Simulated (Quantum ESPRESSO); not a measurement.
# Ac (Fm-3m) in Quantum ESPRESSO: reference runs

How does Ac come out in PBE? The cell is run as given and disturbed.

All numbers are computed with Quantum ESPRESSO 7.5; they aren't measurements. Logs are shortened: lines on timing, memory, paths and dates and some standing lists are left out, and cuts for length are marked.

## Step 1: The crystal as given

It takes space group Fm-3m (No. 225, cubic). The conventional cell has a = 5.311 Å, b = 5.311 Å, c = 5.311 Å, α = 90.00°, β = 90.00°, γ = 90.00°. Ac (site symmetry m-3m) is surrounded by 12 Ac at 3.76 Å.

## Step 2: Single point, PBE

The input, pw.in:

```
&CONTROL
  calculation = 'scf'
  prefix = 'pwscf'
  outdir = './tmp'
  pseudo_dir = './pseudo'
  tprnfor = .true.
  tstress = .true.
  disk_io = 'low'
/
&SYSTEM
  ibrav = 0
  nat = 1
  ntyp = 1
  ecutwfc = 55
  ecutrho = 440
  nbnd = 11
  occupations = 'smearing'
  smearing = 'fd'
  degauss = 0.00367493
/
&ELECTRONS
  conv_thr = 2d-10
  electron_maxstep = 120
  mixing_beta = 0.5
/
ATOMIC_SPECIES
Ac   227.0277 Ac.us.z_11.ld1.psl.v1.0.0-high.upf
CELL_PARAMETERS angstrom
   0.0000000000    2.6555000000    2.6555000000
   2.6555000000    0.0000000000    2.6555000000
   2.6555000000    2.6555000000    0.0000000000
ATOMIC_POSITIONS crystal
Ac     0.0000000000    0.0000000000    0.0000000000
K_POINTS automatic
9 9 9 0 0 0
```

The input, pp_density.in:

```
&INPUTPP
  prefix = 'pwscf'
  outdir = './tmp'
  filplot = 'density.dat'
  plot_num = 0
/
&PLOT
  nfile = 1
  filepp(1) = 'density.dat'
  iflag = 3
  output_format = 6
  fileout = 'density.cube'
/
```

The input, pp_potential.in:

```
&INPUTPP
  prefix = 'pwscf'
  outdir = './tmp'
  filplot = 'potential.dat'
  plot_num = 11
/
&PLOT
  nfile = 1
  filepp(1) = 'potential.dat'
  iflag = 3
  output_format = 6
  fileout = 'potential.cube'
/
```

Potentials or basis: SSSP 1.3 efficiency PBE.

The run is started by

```bash
$ OMP_NUM_THREADS=1 pw.x -in pw.in > pw.out
$ OMP_NUM_THREADS=1 pp.x -in pp_density.in > pp_density.out
$ OMP_NUM_THREADS=1 pp.x -in pp_potential.in > pp_potential.out
```

pw.out:

```text
This program is part of the open-source Quantum ESPRESSO suite
     for quantum simulation of materials; please cite
[... 9 lines left out ...]
     --------------------
     sticks:   dense  smooth     PW     G-vecs:    dense   smooth      PW
     Sum        1519     757    241                39237    13851    2421

     Using Slab Decomposition

     bravais-lattice index     =            0
     lattice parameter (alat)  =       7.0968  a.u.
     unit-cell volume          =     252.7351 (a.u.)^3
     number of atoms/cell      =            1
     number of atomic types    =            1
     number of electrons       =        11.00
     number of Kohn-Sham states=           11
     kinetic-energy cutoff     =      55.0000  Ry
     charge density cutoff     =     440.0000  Ry
     scf convergence threshold =      2.0E-10
     mixing beta               =       0.5000
     number of iterations used =            8  plain     mixing
     Exchange-correlation= PBE
                           (   1   4   3   4   0   0   0)

     celldm(1)=   7.096761  celldm(2)=   0.000000  celldm(3)=   0.000000
     celldm(4)=   0.000000  celldm(5)=   0.000000  celldm(6)=   0.000000

     crystal axes: (cart. coord. in units of alat)
               a(1) = (   0.000000   0.707107   0.707107 )
               a(2) = (   0.707107   0.000000   0.707107 )
               a(3) = (   0.707107   0.707107   0.000000 )

     reciprocal axes: (cart. coord. in units 2 pi/alat)
               b(1) = ( -0.707107  0.707107  0.707107 )
               b(2) = (  0.707107 -0.707107  0.707107 )
               b(3) = (  0.707107  0.707107 -0.707107 )

     PseudoPot. # 1 for Ac read from file:
     Ac.us.z_11.ld1.psl.v1.0.0-high.upf
     Pseudo is Ultrasoft + core correction, Zval = 11.0
     Generated using &quot;atomic&quot; code by A. Dal Corso  v.6.3MaX
     Using radial grid of 1289 points,  8 beta functions with:
                l(1) =   0
                l(2) =   0
                l(3) =   1
                l(4) =   1
                l(5) =   2
                l(6) =   2
                l(7) =   3
                l(8) =   3
     Q(r) pseudized with 0 coefficients

     atomic species   valence    mass     pseudopotential
     Ac               11.00   227.02770     Ac( 1.00)

     48 Sym. Ops., with inversion, found

   Cartesian axes

     site n.     atom                  positions (alat units)
         1        Ac     tau(   1) = (   0.0000000   0.0000000   0.0000000  )

     number of k points=    35  Fermi-Dirac smearing, width (Ry)=  0.0037
                       cart. coord. in units 2pi/alat
        k(    1) = (   0.0000000   0.0000000   0.0000000), wk =   0.0027435
        k(    2) = (   0.0785674   0.0785674  -0.0785674), wk =   0.0219479
        k(    3) = (   0.1571348   0.1571348  -0.1571348), wk =   0.0219479
        k(    4) = (   0.2357023   0.2357023  -0.2357023), wk =   0.0219479
        k(    5) = (   0.3142697   0.3142697  -0.3142697), wk =   0.0219479
        k(    6) = (   0.1571348   0.0000000  -0.0000000), wk =   0.0164609
[... 27 lines left out ...]
        k(   34) = (  -0.0000000  -0.4714045   0.6285394), wk =   0.0658436
        k(   35) = (  -0.0785674  -0.3928371   0.7071068), wk =   0.0658436

     Dense  grid:    39237 G-vectors     FFT dimensions: (  48,  48,  48)

     Smooth grid:    13851 G-vectors     FFT dimensions: (  36,  36,  36)

     Initial potential from superposition of free atoms

     starting charge      10.9915, renormalised to      11.0000
     Starting wfcs are   13 randomized atomic wfcs

     Self-consistent Calculation

     iteration #  1     ecut=    55.00 Ry     beta= 0.50
     Davidson diagonalization with overlap
     ethr =  1.00E-02,  avg # of iterations =  7.0

     Threshold (ethr) on eigenvalues was too large:
     Diagonalizing with lowered threshold

     Davidson diagonalization with overlap
     ethr =  4.59E-05,  avg # of iterations =  9.9

     total energy              =     -94.00855570 Ry
     estimated scf accuracy    <       0.00498031 Ry

     iteration #  2     ecut=    55.00 Ry     beta= 0.50
     Davidson diagonalization with overlap
     ethr =  4.53E-05,  avg # of iterations =  2.1

     total energy              =     -94.00891378 Ry
     estimated scf accuracy    <       0.00036702 Ry

     iteration #  3     ecut=    55.00 Ry     beta= 0.50
     Davidson diagonalization with overlap
     c_bands:  1 eigenvalues not converged
     ethr =  3.34E-06,  avg # of iterations =  7.2

     total energy              =     -94.00898912 Ry
     estimated scf accuracy    <       0.00002191 Ry

     iteration #  4     ecut=    55.00 Ry     beta= 0.50
     Davidson diagonalization with overlap
     ethr =  1.99E-07,  avg # of iterations =  3.1

     total energy              =     -94.00899389 Ry
     estimated scf accuracy    <       0.00000086 Ry

     iteration #  5     ecut=    55.00 Ry     beta= 0.50
     Davidson diagonalization with overlap
     ethr =  7.82E-09,  avg # of iterations =  3.3

     total energy              =     -94.00899427 Ry
     estimated scf accuracy    <       0.00000006 Ry

     iteration #  6     ecut=    55.00 Ry     beta= 0.50
     Davidson diagonalization with overlap
     ethr =  5.31E-10,  avg # of iterations =  3.2

     total energy              =     -94.00899429 Ry
     estimated scf accuracy    <          3.8E-09 Ry

     iteration #  7     ecut=    55.00 Ry     beta= 0.50
     Davidson diagonalization with overlap
     ethr =  3.47E-11,  avg # of iterations =  2.6

     End of self-consistent calculation

          k = 0.0000 0.0000 0.0000 (  1807 PWs)   bands (ev):

   -22.2760  -1.0286  -1.0286  -1.0286   8.8030  14.7884  14.7884  14.7884
    15.5264  17.2534  17.9430

          k = 0.0786 0.0786-0.0786 (  1762 PWs)   bands (ev):

   -22.2535  -1.3433  -1.0626  -1.0626   9.2938  14.0332  14.9186  14.9186
    16.4229  16.7702  16.7703

          k = 0.1571 0.1571-0.1571 (  1760 PWs)   bands (ev):

   -22.1961  -2.0452  -1.1471  -1.1471  10.2816  13.6924  15.0183  15.0183
    16.3408  16.5207  16.5207

          k = 0.2357 0.2357-0.2357 (  1742 PWs)   bands (ev):

   -22.1295  -2.7297  -1.2405  -1.2405  10.7341  14.6047  14.7545  14.7545
    15.9145  16.9779  16.9779

          k = 0.3143 0.3143-0.3143 (  1739 PWs)   bands (ev):

   -22.0853  -3.1311  -1.3000  -1.3000  10.7225  14.5240  14.5240  15.3497
    16.3520  17.4558  17.4558

          k = 0.1571 0.0000-0.0000 (  1744 PWs)   bands (ev):

   -22.2461  -1.3387  -1.1281  -1.1281   9.4670  13.7221  15.0824  15.0825
    15.8975  16.6694  17.4673

          k = 0.2357 0.0786-0.0786 (  1752 PWs)   bands (ev):
[... 124 lines left out ...]
          k =-0.0000-0.3143 0.4714 (  1742 PWs)   bands (ev):

   -22.0529  -2.6792  -2.1404  -1.4878  12.6752  12.9514  13.4593  16.0832
    16.7740  17.1748  18.5447

          k =-0.0786-0.5500 0.7071 (  1736 PWs)   bands (ev):

   -22.0214  -2.8826  -1.9544  -1.8049  11.1510  11.9365  15.6507  16.9217
    17.5357  17.7732  18.9455

          k =-0.0000-0.4714 0.6285 (  1732 PWs)   bands (ev):

   -22.0160  -2.7334  -2.2523  -1.7732  11.5603  12.7169  15.2171  15.7224
    17.4899  17.6572  18.9622

          k =-0.0786-0.3928 0.7071 (  1740 PWs)   bands (ev):

   -22.0186  -2.6064  -2.3400  -1.8106  12.1773  13.3436  13.8650  15.3620
    17.6397  17.6708  19.0011

     the Fermi energy is    13.0929 ev

!    total energy              =     -94.00899429 Ry
     estimated scf accuracy    <          8.9E-12 Ry
     smearing contrib. (-TS)   =      -0.00095939 Ry
     internal energy E=F+TS    =     -94.00803490 Ry

     The total energy is F=E-TS. E is the sum of the following terms:
     one-electron contribution =       0.75854107 Ry
     hartree contribution      =       5.34119986 Ry
     xc contribution           =     -44.83179250 Ry
     ewald contribution        =     -55.27598334 Ry

     convergence has been achieved in   7 iterations

     Forces acting on atoms (cartesian axes, Ry/au):

     atom    1 type  1   force =     0.00000000    0.00000000    0.00000000

     Total force =     0.000000     Total SCF correction =     0.000000

     Computing stress (Cartesian axis) and pressure

          total   stress  (Ry/bohr**3)                   (kbar)     P=       62.66
   0.00042596  -0.00000000   0.00000000           62.66       -0.00        0.00
  -0.00000000   0.00042596   0.00000000           -0.00       62.66        0.00
   0.00000000   0.00000000   0.00042596            0.00        0.00       62.66

=------------------------------------------------------------------------------=
   JOB DONE.
=------------------------------------------------------------------------------=
```

pp_density.out:

```text
This program is part of the open-source Quantum ESPRESSO suite
     for quantum simulation of materials; please cite
         "P. Giannozzi et al., J. Phys.:Condens. Matter 21 395502 (2009);
         "P. Giannozzi et al., J. Phys.:Condens. Matter 29 465901 (2017);
         "P. Giannozzi et al., J. Chem. Phys. 152 154105 (2020);
     in publications or presentations arising from this work. More details at

     IMPORTANT: XC functional enforced from input :
     Exchange-correlation= PBE
                           (   1   4   3   4   0   0   0)
     Any further DFT definition will be discarded
     Please, verify this is what you really want

     G-vector sticks info
     --------------------
     sticks:   dense  smooth     PW     G-vecs:    dense   smooth      PW
     Sum        1519     757    241                39237    13851    2421

     Using Slab Decomposition

     Calling punch_plot, plot_num =   0
     Writing data to file  density.dat
     Reading data from file  density.dat

     Writing data to be plotted to file density.cube
     Plot Type: 3D                     Output format: Gaussian cube

=------------------------------------------------------------------------------=
   JOB DONE.
=------------------------------------------------------------------------------=
```

pp_potential.out:

```text
This program is part of the open-source Quantum ESPRESSO suite
     for quantum simulation of materials; please cite
         "P. Giannozzi et al., J. Phys.:Condens. Matter 21 395502 (2009);
         "P. Giannozzi et al., J. Phys.:Condens. Matter 29 465901 (2017);
         "P. Giannozzi et al., J. Chem. Phys. 152 154105 (2020);
     in publications or presentations arising from this work. More details at

     IMPORTANT: XC functional enforced from input :
     Exchange-correlation= PBE
                           (   1   4   3   4   0   0   0)
     Any further DFT definition will be discarded
     Please, verify this is what you really want

     G-vector sticks info
     --------------------
     sticks:   dense  smooth     PW     G-vecs:    dense   smooth      PW
     Sum        1519     757    241                39237    13851    2421

     Using Slab Decomposition

     Calling punch_plot, plot_num =  11
     Writing data to file  potential.dat
     Reading data from file  potential.dat

     Writing data to be plotted to file potential.cube
     Plot Type: 3D                     Output format: Gaussian cube

=------------------------------------------------------------------------------=
   JOB DONE.
=------------------------------------------------------------------------------=
```

Run time: 23 s. Hardware: 1 thread of Arm Neoverse V2, shared host; peak memory 0.4 GiB.

What came out:

| Item | Value |
| --- | --- |
| Free energy | -1279.0575 eV |
| Pressure | 6.3 GPa |
| Band gap on the k mesh | none (metal or under the smearing width) |

Caveat: spin-orbit coupling is left out, which moves the levels of the heavy elements.

## Step 3: Single point, PBE (cell strained at random at fixed volume)

Edit pw.in of step 2 so:

```diff
@@ -7,3 +7,3 @@
   tstress = .true.
-  disk_io = 'low'
+  disk_io = 'nowf'
 /
@@ -28,7 +28,7 @@
 CELL_PARAMETERS angstrom
-   0.0000000000    2.6555000000    2.6555000000
-   2.6555000000    0.0000000000    2.6555000000
-   2.6555000000    2.6555000000    0.0000000000
+  -0.0460640000    2.6644490000    2.7822200000
+   2.5196490000   -0.0012160000    2.7373710000
+   2.5368260000    2.6367770000   -0.0183930000
 ATOMIC_POSITIONS crystal
-Ac     0.0000000000    0.0000000000    0.0000000000
+Ac    -0.0120400000    0.0068570000   -0.0051950000
 K_POINTS automatic
```

Potentials or basis: SSSP 1.3 efficiency PBE.

The run is started by

```bash
$ OMP_NUM_THREADS=1 pw.x -in pw.in > pw.out
```

Wall time 2 min (1 thread of Arm Neoverse V2, shared host); peak memory 0.5 GiB.

Results (log left out):

* Free energy: -1279.0415 eV
* Pressure: 6.4 GPa
* Band gap on the k mesh: none (metal or under the smearing width)

Stress tensor (GPa, compression positive):
```
 7.62  0.39  0.72
 0.39  6.55 -0.29
 0.72 -0.29  4.90
```

Levels at points of the mesh, in eV from the Fermi level:
```tsv
k point	band 4	band 5	band 6	band 7	band 8	band 9
(0.00, 0.00, 0.00)	-14.08	-4.29	1.26	1.76	2.17	2.46
```

Caveat: spin-orbit coupling is left out, which moves the levels of the heavy elements.
